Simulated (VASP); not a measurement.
# CuPd (Pm-3m) in VASP: further runs, part 2 of 2

VASP 6.6.1.

## 3. Electric field gradients, PBE

The input, INCAR:

```
SYSTEM = CuPd
ALGO = Normal
EDIFF = 1E-8
ENCUT = 520
GGA = PE
ISIF = 2
ISMEAR = -1
LASPH = .True.
LCHARG = .False.
LEFG = .True.
LREAL = .False.
LWAVE = .False.
NBANDS = 18
NELM = 100
PREC = Accurate
SIGMA = 0.05
```

The input, KPOINTS:

```
k-points
0
Gamma
  14 14 14
  0 0 0
```

The input, POSCAR:

```
CuPd
1.0
    2.9880000000      0.0000000000      0.0000000000
    0.0000000000      2.9880000000      0.0000000000
    0.0000000000      0.0000000000      2.9880000000
Cu Pd
1 1
Direct
    0.0000000000      0.0000000000      0.0000000000
    0.5000000000      0.5000000000      0.5000000000
```

Potentials or basis: VASP PAW PBE potentials, release 64 (Cu, Pd).

Command:

```
cat potpaw_PBE.64/Cu/POTCAR potpaw_PBE.64/Pd/POTCAR > POTCAR
mpirun -np 1 vasp_std > vasp.out
```

OUTCAR:

```text
SYSTEM = CuPd
   EDIFF = 1E-8
   ENCUT = 520
   GGA = PE
   ISIF = 2
   ISMEAR = -1
   LASPH = .True.
   LREAL = .False.
   NELM = 100
   PREC = Accurate

 ion  position               nearest neighbor table
   1  0.000  0.000  0.000-   2 2.59   2 2.59   2 2.59   2 2.59   2 2.59   2 2.59   2 2.59   2 2.59

   2  0.500  0.500  0.500-   1 2.59   1 2.59   1 2.59   1 2.59   1 2.59   1 2.59   1 2.59   1 2.59

  LATTYP: Found a simple cubic cell.
 ALAT       =     2.9880000000

  Lattice vectors:

 A1 = (   2.9880000000,   0.0000000000,   0.0000000000)
 A2 = (   0.0000000000,   2.9880000000,   0.0000000000)
 A3 = (   0.0000000000,   0.0000000000,   2.9880000000)

Analysis of symmetry for initial positions (statically):
=====================================================================
 Subroutine PRICEL returns:
 Original cell was already a primitive cell.

 Routine SETGRP: Setting up the symmetry group for a
 simple cubic supercell.

 Subroutine GETGRP returns: Found 48 space group operations
[... 694 lines left out ...]
     2.988000000  0.000000000  0.000000000     0.334672021  0.000000000  0.000000000
     0.000000000  2.988000000  0.000000000     0.000000000  0.334672021  0.000000000
     0.000000000  0.000000000  2.988000000     0.000000000  0.000000000  0.334672021

 POSITION                                       TOTAL-FORCE (eV/Angst)
 -----------------------------------------------------------------------------------
      0.00000      0.00000      0.00000         0.000000      0.000000      0.000000
      1.49400      1.49400      1.49400         0.000000      0.000000      0.000000
 -----------------------------------------------------------------------------------
    total drift:                                0.000000      0.000000     -0.000000

  FREE ENERGIE OF THE ION-ELECTRON SYSTEM (eV)
  ---------------------------------------------------
  free  energy   TOTEN  =        -9.1805721374 eV

  energy  without entropy=       -9.1684693565  energy(sigma->0) =       -9.17452075

 Electric field gradients (V/A^2)
---------------------------------------------------------------------
 ion       V_xx      V_yy      V_zz      V_xy      V_xz      V_yz
---------------------------------------------------------------------
   1      -0.000     0.000    -0.000    -0.000     0.000    -0.000
   2      -0.000    -0.000     0.000    -0.000    -0.000     0.000
---------------------------------------------------------------------

 Electric field gradients after diagonalization (V/A^2)
 (convention: |V_zz| > |V_xx| > |V_yy|)
----------------------------------------------------------------------
 ion       V_xx      V_yy      V_zz     asymmetry (V_yy - V_xx)/ V_zz
----------------------------------------------------------------------
   1      -0.000     0.000    -0.000      -0.275
   2      -0.000    -0.000     0.000       0.053
----------------------------------------------------------------------

           NMR quadrupolar parameters

 Cq : quadrupolar parameter    Cq=e*Q*V_zz/h
 eta: asymmetry parameters     (V_yy - V_xx)/ V_zz
 Q  : nuclear electric quadrupole moment in mb (millibarn)
----------------------------------------------------------------------
 ion       Cq(MHz)       eta       Q (mb)
----------------------------------------------------------------------
   1      -0.000      -0.275       1.000
   2       0.000       0.053       1.000
----------------------------------------------------------------------
```

OSZICAR:

```text
N       E                     dE             d eps       ncg     rms          rms(c)
DAV:   1     0.118418548255E+03    0.11842E+03   -0.10384E+04  4664   0.165E+03
DAV:   2    -0.583589340844E+01   -0.12425E+03   -0.11594E+03  4368   0.284E+02
DAV:   3    -0.104220907936E+02   -0.45862E+01   -0.44563E+01  4942   0.645E+01
DAV:   4    -0.104987220719E+02   -0.76631E-01   -0.76556E-01  5540   0.675E+00
DAV:   5    -0.105011424271E+02   -0.24204E-02   -0.24202E-02  5772   0.125E+00    0.124E+01
DAV:   6    -0.115409219263E+02   -0.10398E+01   -0.22845E+01  4614   0.157E+02    0.998E+00
DAV:   7    -0.921601560221E+01    0.23249E+01   -0.46962E+00  5540   0.841E+01    0.241E+00
DAV:   8    -0.918864275787E+01    0.27373E-01   -0.32200E-01  5900   0.112E+01    0.172E+00
DAV:   9    -0.918248330172E+01    0.61595E-02   -0.77253E-03  5566   0.991E-01    0.389E-01
DAV:  10    -0.918077758793E+01    0.17057E-02   -0.10209E-02  4848   0.443E+00    0.127E-01
DAV:  11    -0.918061054007E+01    0.16705E-03   -0.59587E-04  6574   0.742E-01    0.506E-02
DAV:  12    -0.918057485650E+01    0.35684E-04   -0.66417E-05  6298   0.339E-01    0.151E-02
DAV:  13    -0.918057212154E+01    0.27350E-05   -0.16432E-05  6638   0.129E-01    0.191E-03
DAV:  14    -0.918057228299E+01   -0.16144E-06   -0.61109E-07  6534   0.169E-02    0.192E-03
DAV:  15    -0.918057208745E+01    0.19553E-06   -0.46479E-08  4348   0.915E-03    0.272E-04
DAV:  16    -0.918057212794E+01   -0.40481E-07   -0.18928E-09  2388   0.715E-04    0.111E-04
DAV:  17    -0.918057213737E+01   -0.94324E-08   -0.11083E-09  2332   0.576E-04
   1 F= -.91805721E+01 E0= -.91745207E+01  d E =-.121028E-01
```

stdout:

```text
POSCAR found type information on POSCAR CuPd
 POSCAR found :  2 types and       2 ions
 scaLAPACK will be used
 LDA part: xc-table for (Slater+PW92), standard interpolation
 POSCAR, INCAR and KPOINTS ok, starting setup
 FFT: planning ... GRIDC
 FFT: planning ... GRID_SOFT
 FFT: planning ... GRID
 WAVECAR not read
 entering main loop
ion   1

ion   2
```

Wall time 44 s (1 thread of AMD EPYC 7R13 (Zen 3), shared host); peak memory 0.15 GiB.

Results:

```yaml
Free_energy: -9.1806 eV
Pressure: 4.5 GPa
Band_gap_on_the_k_mesh: none (metal or under the smearing width)
```

Electric field gradients, principal values (V/Å²):
```csv
atom,Vxx,Vyy,Vzz
1 Cu,0.000,0.000,0.000
2 Pd,0.000,0.000,0.000
```
